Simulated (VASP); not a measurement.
Input of a VASP 6.6.1 run:

The input INCAR:

```
PREC     = Accurate       # precision mode
ENCUT    = 520            # plane-wave cutoff, eV
EDIFF    = 1E-7           # SCF threshold, eV
ISMEAR   = -1             # smearing method
SIGMA    = 0.05           # smearing width, eV
LREAL    = False          # projectors in reciprocal space
LASPH    = True           # aspherical terms in the spheres
NELM     = 100            # most SCF steps
ALGO     = Fast           # electronic algorithm
ISIF     = 2              # what is computed and relaxed
LWAVE    = False          # write WAVECAR
LCHARG   = False          # write CHGCAR
GGA      = PE             # functional
NBANDS   = 14             # bands
```

File KPOINTS:

```
Automatic mesh
0
Gamma
  13 13 13
```

POSCAR

```
MgAu
1.0
    3.2590000000      0.0000000000      0.0000000000
    0.0000000000      3.2590000000      0.0000000000
    0.0000000000      0.0000000000      3.2590000000
Mg Au
1 1
Direct
    0.5000000000      0.5000000000      0.5000000000
    0.0000000000      0.0000000000      0.0000000000
```

Potentials or basis: VASP PAW PBE potentials, release 64 (Mg, Au).

Command:

```console
$ cat potpaw_PBE.64/Mg/POTCAR potpaw_PBE.64/Au/POTCAR > POTCAR
$ mpirun -np 1 vasp_std > vasp.out
```

Q: Estimate the pressure.

A: 3.5 GPa.

Q: Estimate the band gap on the k mesh.

A: None (metal or under the smearing width).

The run has no spin-orbit coupling, so splittings on Au are missing.

Timing: the PBE single point behind this (2 atoms in its input) took 13 s of wall time on one MPI rank of Intel Xeon 6975P-C (Granite Rapids). The host was shared with other jobs.
